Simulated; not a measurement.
LiPt, DFT, LDA, PAW with the program's default frozen-core files, scalar-relativistic, run on 1 thread of Arm Neoverse V1 on a shared host.

The cell is the one relaxed in the Materials Project (mp-11807), not relaxed further here; entries there can be hypothetical.

Command: `dft run input.yaml --threads 1 --pin off --max-ram 2048MiB --backend cpu --events-out ev --progress --plain --runs-dir out`

```yaml
crystal:
  lattice:
    - [2.746276649, 0.0, 0.0]
    - [-1.3731383245, 2.3783453438, 0.0]
    - [0.0, 0.0, 4.17046502]
  atoms:
    - { symbol: Li, position: [0.0, 0.0, 0.5] }
    - { symbol: Pt, position: [0.6666666667, 0.3333333333, 0.0] }
kpoints:
  mp_grid: { grid: [14, 14, 8] }
  band_path:
    path:
      - [0.0, 0.0, 0.0]
      - [0.5, 0.0, 0.0]
      - [0.3333333333, 0.3333333333, 0.0]
      - [0.0, 0.0, 0.0]
      - [0.0, 0.0, 0.5]
      - [0.5, 0.0, 0.5]
      - [0.3333333333, 0.3333333333, 0.5]
      - [0.0, 0.0, 0.5]
      - [0.5, 0.0, 0.5]
    npoints: 5
scf:
  occupations: { method: fermi_dirac, width: 0.03 }
hamiltonian:
  xc: lda
  pseudopotentials: { kind: paw }
output:
  forces: true
  stress: true
  eigenvalues: true
  efg: { contact_densities: true }
```

Question: How large is the problem that the program sets up?

Answer: 120 irreducible k-points, 535 plane waves at Γ, 15 bands.

Question: Estimate the wall time and the peak memory.

Answer: 7.9 s of wall time for 6 SCF iterations, with a peak of 0.38 GiB. Times on shared machines scatter by tens of per cent.

Question: And the same cell and mesh by all-electron LAPW, asked for forces, stress, eigenvalues and the same band path, on the same hardware?

Answer: 52 s, peak memory 0.47 GiB.
